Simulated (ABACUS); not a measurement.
YAs:

```xyz
2
Lattice="0.0000 2.9050 2.9050 2.9050 0.0000 2.9050 2.9050 2.9050 0.0000" Properties=species:S:1:pos:R:3 pbc="T T T"
Y     2.9050    2.9050    2.9050
As    0.0000    0.0000    0.0000
```

* Program: ABACUS 3.10.1
* Task: single point
* Functional: PBE
* Potentials or basis: PseudoDojo NC SR 0.4.1 PBE standard
* Cutoff: 1361 eV
* Density cutoff: 5442 eV
* Basis: DZP LCAO (the cutoffs set its grid)
* k mesh: 8 × 8 × 8
* Occupations: fermi-dirac, width 0.05 eV
* Spin: no spin polarisation

On this cell: pressure 0.8 GPa; largest force zero by symmetry; band gap on the k mesh none (metal or under the smearing width).

The same run follows on a disturbed copy (atoms moved at random, drawn with an rms of 0.05 Å):

```
Y As
1.0
     0.00000    2.90500    2.90500
     2.90500    0.00000    2.90500
     2.90500    2.90500    0.00000
Y As
1 1
Direct
  0.50473 0.50111 0.50396
  0.00896 0.00223 0.99823
```

Question: What does the disturbed cell give?

Answer: The energy (extrapolated to zero smearing) moves by +0.6 meV/atom; pressure 0.8 GPa; largest force 0.111 eV/Å; band gap on the k mesh none (metal or under the smearing width).

Forces in eV/Å, atoms in the order of the input:
```
Y   -0.071 -0.023  0.082
As   0.071  0.023 -0.082
```

Caveats: the atomic orbitals were generated for these runs and aren't a published set; the basis of atomic orbitals isn't converged, which shifts pressures, moduli and gaps.

Timing: of two timed runs behind this (PBE single point; inputs of 2 atoms), the shorter took 6 s of wall time and the longer 11 s, on 4 MPI ranks of AMD EPYC 7B13 (Zen 3). Launch command: `OMP_NUM_THREADS=1 mpirun -np 4 abacus > log`. The hosts were shared, so the times are rough.
